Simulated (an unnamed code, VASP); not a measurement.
## CdF2: VASP and the unnamed code over several settings

```
CELL_PARAMETERS angstrom
0.00000 2.69400 2.69400
2.69400 0.00000 2.69400
2.69400 2.69400 0.00000
ATOMIC_POSITIONS crystal
Cd 0.00000 0.00000 0.00000
F 0.75000 0.75000 0.75000
F 0.25000 0.25000 0.25000
```

Single points on this cell with VASP 6.6.1 and the unnamed code. Each row is one pair of runs. Alike in all rows: spin: off; the unnamed code's potentials, cutoff: unnamed-code PAW, 420 eV.

```tsv
level	k mesh	smearing	VASP's potentials, cutoff	gap on the k mesh at the Fermi level (eV), VASP	gap on the k mesh at the Fermi level (eV), the unnamed code	least direct gap on the mesh (eV), VASP	least direct gap on the mesh (eV), the unnamed code	pressure (GPa), VASP	pressure (GPa), the unnamed code
PBE	9 × 9 × 9	gaussian, width 0.012 eV	VASP PAW PBE potentials, release 64 (Cd, F), 520 eV	3.10	3.13	3.57	3.60	6.2	5.5
PBE	9 × 9 × 9	gaussian, width 0.013 eV	VASP PAW PBE potentials, release 64 (Cd, F), 520 eV	3.10	3.13	3.57	3.60	6.2	5.5
PBE	9 × 9 × 9	gaussian, width 0.014 eV	VASP PAW PBE potentials, release 64 (Cd, F), 520 eV	3.10	3.13	3.57	3.60	6.2	5.5
PBE	9 × 9 × 9	gaussian, width 0.015 eV	VASP PAW PBE potentials, release 64 (Cd, F), 520 eV	3.10	3.13	3.57	3.60	6.2	5.5
PBEsol	7 × 7 × 7	fermi-dirac, width 0.05 eV	VASP PAW PBE potentials, release 64 (Cd, F), 520 eV	2.96	3.00	3.39	3.42	0.5	-0.2
PBE	9 × 9 × 9	gaussian, width 0.05 eV	VASP PAW PBE potentials, release 64 (Cd, F), 520 eV	3.10	3.13	3.57	3.60	6.2	5.5
RPBE+D3(BJ)	9 × 9 × 9	gaussian, width 0.05 eV	VASP PAW PBE potentials, release 64 (Cd, F), 520 eV	3.30	3.33	3.78	3.81	1.3	0.6
LDA	9 × 9 × 9	fermi-dirac, width 0.05 eV	VASP PAW LDA potentials, release 64 (Cd, F), 520 eV	2.83	?	3.28	?	-4.7	?
```

Task: Fill in what the unnamed code gave in row 8.

Result: gap on the k mesh at the Fermi level (eV): 2.84; least direct gap on the mesh (eV): 3.29; pressure (GPa): -5.7.

Caveats: an odd mesh through Γ misses points on the zone boundary, where band edges often lie (VASP); the PAW data sets were made with another functional, which shifts forces and pressure a little (VASP); odd divisions of the mesh miss points on the zone boundary, where band edges often lie, so the gap on the mesh can be too wide (unnamed code); the pressure holds a Pulay correction of +0.7 GPa for the finite cutoff (unnamed code); the PAW data sets come from PBE, with cores solved anew for the run's functional, which leaves a small shift of forces and pressure (unnamed code); the pressure holds a Pulay correction of +0.6 GPa for the finite cutoff (unnamed code); the pressure holds a Pulay correction of +0.9 GPa for the finite cutoff (unnamed code).

Wall times: PBE single point in the unnamed code (5 runs), 0.46 to 0.65 s each on 2 threads; RPBE+D3(BJ) single point in the unnamed code, 0.76 s on 2 threads; PBEsol single point in the unnamed code, 0.81 s on one thread; LDA single point in the unnamed code, 1.3 s on one thread. They ran on various Intel Xeon processors. Each time covers all that its run computed. The hosts were shared, and the unnamed code was a development build.
